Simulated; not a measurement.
**TiS2: how the settings move a single-point run**

Aim: see which settings change the result for TiS2, by how much, and at what cost.

Method: reference: DFT, r2SCAN, plane waves, PAW.

2 further runs of the same task are left out: 2 that didn't finish.

## Step 1: The starting structure

The structure is trigonal, space group P-3m1 (No. 164). The conventional cell has a = 3.411 Å, b = 3.411 Å, c = 5.742 Å, α = 90.00°, β = 90.00°, γ = 120.00°. Ti (site symmetry -3m) is surrounded by 6 S at 2.42 Å. S (site symmetry 3m) is surrounded by 3 Ti at 2.42 Å.

Structure file:

```cif
data_structure
_symmetry_space_group_name_H-M 'P-3m1'
_symmetry_Int_Tables_number 164
_cell_length_a 3.4108
_cell_length_b 3.4108
_cell_length_c 5.7416
_cell_angle_alpha 90.000
_cell_angle_beta 90.000
_cell_angle_gamma 120.000
_cell_volume 57.85
loop_
_atom_site_label
_atom_site_type_symbol
_atom_site_symmetry_multiplicity
_atom_site_Wyckoff_symbol
_atom_site_fract_x
_atom_site_fract_y
_atom_site_fract_z
_atom_site_occupancy
Ti1 Ti 1 a 0.00000 0.00000 0.00000 1
S1 S 2 d 0.66667 0.33333 0.24478 1
```

## Step 2: The reference run

input.yaml reads:

```yaml
crystal:
  lattice:
    - [2.9480793109, -1.7054152818, 0.1848650273]
    - [2.9480793109, 1.7054152818, 0.1848650273]
    - [-0.359017277, 0.0, 5.7303380735]
  atoms:
    - { symbol: Ti, position: [0.0, 0.0, 0.0] }
    - { symbol: S, position: [0.666652716, 0.666652716, 0.2447789819] }
    - { symbol: S, position: [0.333347284, 0.333347284, 0.7552210181] }
kpoints:
  mp_grid: { grid: [6, 6, 4] }
hamiltonian:
  xc: r2scan
scf:
  occupations: { method: fermi_dirac, width: 0.02 }
  n_extra_bands: 4
output:
  forces: true
  stress: true
  eigenvalues: true
  write_density: true
  write_potential: true
  elf: true
  volumetric_format: npy
```

The run is started by

```console
$ dft run input.yaml --threads 4 --pin off --max-ram 3686MiB --backend cpu --events-out ev --progress --plain --runs-dir out
```

## Step 3: Changed: accuracy high

input.yaml, as its differences from that of step 2:

```diff
@@ -20,5 +20,2 @@
   eigenvalues: true
-  write_density: true
-  write_potential: true
-  elf: true
-  volumetric_format: npy
+accuracy: high
```

## Step 4: Changed: preconditioner kerker

input.yaml, as its differences from that of step 2:

```diff
@@ -16,2 +16,3 @@
   n_extra_bands: 4
+  mixing: { preconditioner: kerker }
 output:
@@ -20,5 +21 @@
   eigenvalues: true
-  write_density: true
-  write_potential: true
-  elf: true
-  volumetric_format: npy
```

## Step 5: Variant: xc_grid 3

input.yaml, as its differences from that of step 2:

```diff
@@ -20,5 +20,3 @@
   eigenvalues: true
-  write_density: true
-  write_potential: true
-  elf: true
-  volumetric_format: npy
+basis:
+  xc_grid: 3
```

## Step 6: Changed: occupations.method cold, occupations.width 0.2

input.yaml, as its differences from that of step 2:

```diff
@@ -14,3 +14,3 @@
 scf:
-  occupations: { method: fermi_dirac, width: 0.02 }
+  occupations: { method: cold, width: 0.2 }
   n_extra_bands: 4
@@ -20,5 +20 @@
   eigenvalues: true
-  write_density: true
-  write_potential: true
-  elf: true
-  volumetric_format: npy
```

## Step 7: Variant: mp_grid.shift [0, 0, 0.5]

input.yaml, as its differences from that of step 2:

```diff
@@ -10,3 +10,3 @@
 kpoints:
-  mp_grid: { grid: [6, 6, 4] }
+  mp_grid: { grid: [6, 6, 4], shift: [0, 0, 0.5] }
 hamiltonian:
@@ -20,5 +20 @@
   eigenvalues: true
-  write_density: true
-  write_potential: true
-  elf: true
-  volumetric_format: npy
```

Q: Predict the outcome of this session. Wanted: for each run, ending; energy change; pressure; gap; force.

As calculated:

```csv
run,ending,energy change,pressure (GPa),gap (eV),force (eV/Å),cycles,time
reference,converged,0,1.1,0.12,0.06,10,2.9 s
1: accuracy high,converged,0.0 meV/atom,1.1,0.12,0.06,10,3.6 s
2: preconditioner kerker,converged,0.0 meV/atom,1.1,0.12,0.06,9,2.4 s
3: xc_grid 3,converged,0.0 meV/atom,1.1,0.12,0.06,10,2.3 s
"4: occupations.method cold, occupations.width 0.2",converged,+0.3 meV/atom (σ→0),1.1,0.13,0.04,10,2.4 s
"5: mp_grid.shift [0, 0, 0.5]",converged,-0.2 meV/atom,1.1,0.21,0.05,10,2.3 s
```

Times don't compare one to one where runs were asked for different outputs or read a saved state (see the inputs); cycles may leave out searches for a lower state.

Residual by cycle in the longest SCF loop of each run; runs are numbered as in the table. The quantity is the density residual dr2, in eV.

```csv
cycle,reference,run 1,run 2,run 3,run 4,run 5
1,0.509,0.509,0.509,0.509,0.51,0.508
2,4.75,4.75,0.0306,4.75,4.68,4.5
3,0.0654,0.0914,0.00892,0.0654,0.0621,0.0603
4,0.0342,0.0036,0.00187,0.0341,0.0513,0.0422
5,0.00874,7.5e-4,1.6e-4,0.00874,0.0129,0.00979
6,8.3e-4,1.2e-4,8.1e-5,8.3e-4,0.00116,8.8e-4
7,1.0e-5,2.9e-6,9.4e-7,1.0e-5,1.6e-5,2.9e-5
8,4.0e-6,3.2e-8,4.2e-7,4.0e-6,1.3e-6,2.1e-6
9,1.9e-7,2.1e-9,2.7e-9,1.9e-7,1.9e-7,5.1e-7
10,1.6e-10,8.0e-12,-,1.6e-10,5.6e-9,1.3e-9
```

The gap spans 0.12 to 0.21 eV over the reference and the converged variants (gaps read on unlike meshes, which can miss the band edges).

Run times: 7 timed runs behind this (inputs of 3 atoms; 1 unconverged or failed) lasted 2.3 to 57 s of wall time each (median 2.4 s), on 4 threads of Arm Neoverse V1. Of these: r2SCAN single point, 2.9 s. The hosts were shared, and the program was a development build.
